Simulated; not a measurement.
Runs of the program on VS2. The structure is trigonal, space group P-3m1 (No. 164). Conventional cell: a = 3.270 Å, b = 3.270 Å, c = 5.933 Å, α = 90.00°, β = 90.00°, γ = 120.00°. Around V (site symmetry -3m) lie 6 S at 2.36 Å. S (site symmetry 3m) has 3 V at 2.36 Å as nearest neighbours. The cell is a database's computed one.

```tsv
task	level	cell	smearing	pressure (GPa)	moment (μB)	relaxed volume (Å³/atom)
relaxation of cell and atoms	BLYP+D4	relaxed	fermi-dirac 0.05 eV	0.0	0.57	16.94
relaxation of cell and atoms	revPBE+D4	relaxed	fermi-dirac 0.05 eV	0.0	0.00	(a)
single point	PBE	as given	gaussian 0.029 eV	(b)	0.75	-
relaxation of cell and atoms	BLYP+D3(BJ)	relaxed	fermi-dirac 0.05 eV	0.0	0.00	16.02
```

Alike in all rows: potentials or basis built-in PAW; spin collinear, ferromagnetic start; k mesh 9 × 9 × 5; cutoff (eV) 420.

**Question.** Estimate the missing entries.

**Answer.** (a) 15.75; (b) -0.6.

Caveats: the plane-wave basis is chosen anew once the cell has moved, so the energies of steps on either side of that aren't comparable (some runs); the PAW data sets come from PBE, with cores solved anew for the run's functional, which leaves a small shift of forces and pressure (some runs); the starting moments weren't kept (some runs); this functional lacks dispersion, which binds the layers, so the pressure and a relaxed spacing across them are unreliable (some runs).

Wall time of the runs with 3 atoms in the input: PBE single point, 1.3 s; BLYP+D4 cell relaxation, 6.4 s; BLYP+D3(BJ) cell relaxation, 7.8 s; revPBE+D4 cell relaxation, 7.9 s. They ran on 2 threads of AMD EPYC 9R45 (Zen 5). This isn't a like-for-like benchmark. The hosts were shared with other jobs. The program was a development build.
